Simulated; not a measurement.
GaP: the effect of functional

The system is GaP.

```
Ga P
1.0
     1.92997    1.11427    6.38765
    -1.92997    1.11427    6.38765
     0.00000   -2.22854    6.38765
Ga P
2 2
Direct
  0.56463 0.56463 0.56463
  0.43537 0.43537 0.43537
  0.94261 0.94261 0.94261
  0.05739 0.05739 0.05739
```

Measurements of this composition are mostly on another form, of space group No. 216.

The cell isn't the ideal one: volume scaled by 0.98.

Alike in all runs:

- Program: an electronic-structure code
- Task: single point
- Potentials or basis: all-electron LAPW, scalar-relativistic
- Basis error allowed: 0.002 eV/atom
- k mesh: 8 × 8 × 8
- Occupations: fermi-dirac, width 0.05 eV
- Spin: no spin polarisation

```tsv
functional	cutoff	gap on the mesh (eV)	pressure (GPa)	largest force (eV/Å)
LDA	290 eV (chosen from the basis error)	0.72	-3.4	0.18
PBEsol	289 eV (chosen from the basis error)	0.73	-1.4	0.16
r2SCAN	289 eV (chosen from the basis error)	?	?	?
```

Question: What does the run with functional r2SCAN give?

Answer: gap on the mesh 1.07 eV; pressure -0.8 GPa; largest force 0.11 eV/Å.

A k mesh can miss the band edges.

Wall-clock times with 4 atoms in the input: PBEsol single point, 25 s; LDA single point, 37 s; r2SCAN single point, 41 s. They ran on 2 threads of AMD EPYC 7R43 (Zen 3). This isn't a like-for-like benchmark. The hosts were shared, and the program was a development build.
